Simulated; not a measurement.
Consider a crystal of InGaTe₂ in space group P-6m2 (No. 187), with In on 1b; Ga on 1e; Te on 2i.

The calculation used DFT PBE, scalar-relativistic, plane waves, PAW. Cutoff 420 eV, Γ-centred mesh, Gaussian smearing, no spin polarisation.

The zero of energy is the elements' standard structures at the same level; no fitted shifts are applied.

Question: Give the relaxed lattice parameters and positions.

Answer:

Space group P-6m2 (No. 187). a = 4.416 Å, b = 4.416 Å, c = 9.000 Å, α = 90.00°, β = 90.00°, γ = 120.00°
| atom | site | symmetry | x | y | z |
| --- | --- | --- | --- | --- | --- |
| In | 1b | -6m2 | 0.0000 | 0.0000 | 0.5000 |
| Ga | 1e | -6m2 | 0.6667 | 0.3333 | 0.0000 |
| Te | 2i | 3m. | 0.6667 | 0.3333 | 0.2992 |

Around In lie 6 Te at 3.12 Å; Ga has 2 Te at 2.69 Å; Te has 1 Ga at 2.69 Å and 3 In at 3.12 Å. Another local minimum with the same sites may exist.

Question: And its energy and gap?

Answer: The energy over the elements is +0.09 eV/atom and the gap on the 12×12×6 mesh of the 4-atom cell is 0 eV (a metal). It can't be a ground state, since the elements alone are lower.

The last run used Gaussian smearing of 0.10 eV. Spin–orbit coupling, which can matter for Te, is left out. The reference form of Te is held partly by dispersion forces, which this level lacks. A structure relaxed within its symmetry needn't be a true minimum. Another cell of InGaTe2 relaxed alike, in I4/mcm (a Materials Project cell), lies 0.39 eV/atom lower, so this cell isn't the stable form at this level.

Wall time of the runs, where recorded: PBE single point (4 atoms), 4 s; PBE cell relaxation (3 runs, 4 to 8 atoms), 38 s to 3.1 min each. They ran on one thread of Intel Xeon 6975P-C (Granite Rapids). Launch command: `dft run input.yaml --threads 1 --pin off --max-ram 2560MiB --backend cpu --events-out ev --progress --plain --runs-dir out`. Each time covers all that its run computed. The hosts were shared, and the program was a development build.
